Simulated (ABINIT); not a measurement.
Set up this calculation in ABINIT 10.8.3 (patched build), as the native input.

| Property | Result |
| --- | --- |
| Task | equation of state |
| Functional | LDA |
| Potentials or basis | JTH PAW PBE v2.0 |
| Cutoff | 707 eV |
| k mesh | 9 × 9 × 9 |
| Occupations | fermi-dirac, width 0.05 eV |
| Spin | no spin polarisation |
| Fine-grid cutoff | 1306.15 eV |

Pb:

```
Pb
1.0
    -1.97966    1.97966    1.97966
     1.97966   -1.97966    1.97966
     1.97966    1.97966   -1.97966
Pb
1
Direct
  0.00000 0.00000 0.00000
```

This isn't the form of Pb at room conditions, which is fcc.

These files were run (other wordings do the same):

run.abi

```
# Datasets: one volume each
ndtset 7
getwfk -1
scalecart1 3*0.9795861087
scalecart2 3*0.9864848297
scalecart3 3*0.9932883884
scalecart4 3*1.0000000000
scalecart5 3*1.0066227096
scalecart6 3*1.0131594038
scalecart7 3*1.0196128224

# Pseudopotentials
pp_dirpath "./"
pseudos "Pb.GGA_PBE-JTH.xml"

# Structure
acell 6.4796270145 6.4796270145 6.4796270145
rprim
    -0.5773502692     0.5773502692     0.5773502692
     0.5773502692    -0.5773502692     0.5773502692
     0.5773502692     0.5773502692    -0.5773502692
ntypat 1
znucl 82
natom 1
typat 1
xred
     0.0000000000     0.0000000000     0.0000000000

# Plane-wave basis
ecut 26.0
pawecutdg 48.0

# k points
kptopt 1
ngkpt 9 9 9
nshiftk 1
shiftk 0.0 0.0 0.0

# Exchange and correlation
ixc 7

# Bands and occupations
nband 11
occopt 3
tsmear 0.05 eV

# SCF cycle
nstep 100
tolvrs 1.0e-9

# Output
iomode 3
prtwf 1
prtden 0
prteig 0
prtebands 0
```

Potentials or basis: JTH PAW PBE v2.0.

Run with:

```console
$ abinit run.abi > log 2>&1
```

It gave:

```json
{
 "Equilibrium volume": "28.83 Å³/atom (rough: see the caveat)",
 "Bulk modulus": "55 GPa (rough)"
}
```

Caveat: pressures at fixed basis lie under the slope of the energies; the minimum lies near or beyond the end of the volumes run; the PAW data sets were made with another functional, which shifts forces and pressure a little.

It took 88 s on 1 thread of AMD EPYC 7R43 64-Core Processor (Zen 3) (shared host), peak memory 0.13 GiB.
